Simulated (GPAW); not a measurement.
# TaCu3Te4 in GPAW: convergence with k mesh

Input of the first run (k mesh 1 × 1 × 1); the others differ in this setting and in those tied to it:

File run.py:

```python
from ase.dft.bandgap import bandgap
from ase.io import read, write
from ase.units import GPa
from gpaw import GPAW, PW

atoms = read('POSCAR')

calc = GPAW(mode=PW(600),
            xc='RPBE',
            kpts={'size': (1, 1, 1), 'gamma': True},
            occupations={'name': 'fermi-dirac', 'width': 0.05},
            nbands=62,
            convergence={'density': 1e-05, 'energy': 1e-05},
            maxiter=100,
            txt='gpaw.txt')
atoms.calc = calc
energy = atoms.get_potential_energy()
forces = atoms.get_forces()
stress = atoms.get_stress()
calc.write('gs.gpw')
write('result.traj', atoms)
print(f'Energy: {energy:.6f} eV')
print('Forces (eV/A):')
print(forces.round(4))
print('Stress (GPa):', (stress / GPa).round(3))
print('Fermi level:', round(calc.get_fermi_level(), 4), 'eV')
print(f'Gap: {bandgap(calc)[0]:.4f} eV, direct: {bandgap(calc, direct=True)[0]:.4f} eV')
```

Contents of POSCAR:

```
TaCu3Te4
1.0
    5.9598126600      0.0000000000      0.0000000000
    0.0000000000      5.9598126600      0.0000000000
    0.0000000000      0.0000000000      5.9598126600
Ta Te Cu
1 4 3
Direct
    0.0000000000      0.0000000000      0.0000000000
    0.7435226400      0.7435226400      0.2564773600
    0.7435226400      0.2564773600      0.7435226400
    0.2564773600      0.2564773600      0.2564773600
    0.2564773600      0.7435226400      0.7435226400
    0.0000000000      0.0000000000      0.5000000000
    0.5000000000      0.0000000000      0.0000000000
    0.0000000000      0.5000000000      0.0000000000
```

Potentials or basis: the program's PAW data sets (release 1.2.1) made for this functional, pw.

Run with:

```console
$ OMP_NUM_THREADS=1 python run.py
```

The cell comes from a database or a generator and needn't be the stable form of this composition.

Hardware: 1 thread of Arm Neoverse V1 (shared host).

```tsv
k mesh	energy less the tightest run, at zero smearing (meV/atom)	pressure (GPa)	largest force (eV/Å)	gap on the mesh (eV)	SCF cycles	CPU time (s)	peak memory (GiB)
1 × 1 × 1	455.14	5.91	0.978	1.971	13	13	0.23
2 × 2 × 2	19.60	3.91	0.406	1.179	12	52	0.28
3 × 3 × 3	0.48	3.65	0.399	1.589	12	52	0.27
4 × 4 × 4	0.09	3.65	0.408	1.187	12	120	0.32
5 × 5 × 5	0.00	3.64	0.408	1.376	12	120	0.32
6 × 6 × 6	0.00	3.64	0.408	1.186	12	230	0.41
```

Against the tightest run, the energy stays within 1 meV/atom from 3 × 3 × 3 on; the pressure stays within 0.1 GPa from 3 × 3 × 3 on; the largest force stays within 0.005 eV/Å from 4 × 4 × 4 on. Not settled before the last step: the gap on the mesh (to 0.01 eV). Meshes of other sizes hit other points, so gaps and Fermi surfaces needn't settle smoothly. The tightest run that finished is the yardstick and may itself not be fully converged.

Caveat, for the tightest run too: with these Cu and Au data sets, volumes or pressures lay over 1.5 % or 2 GPa off other programs in two to four cells of ten; spin-orbit coupling is left out, which moves the levels of the heavy elements.
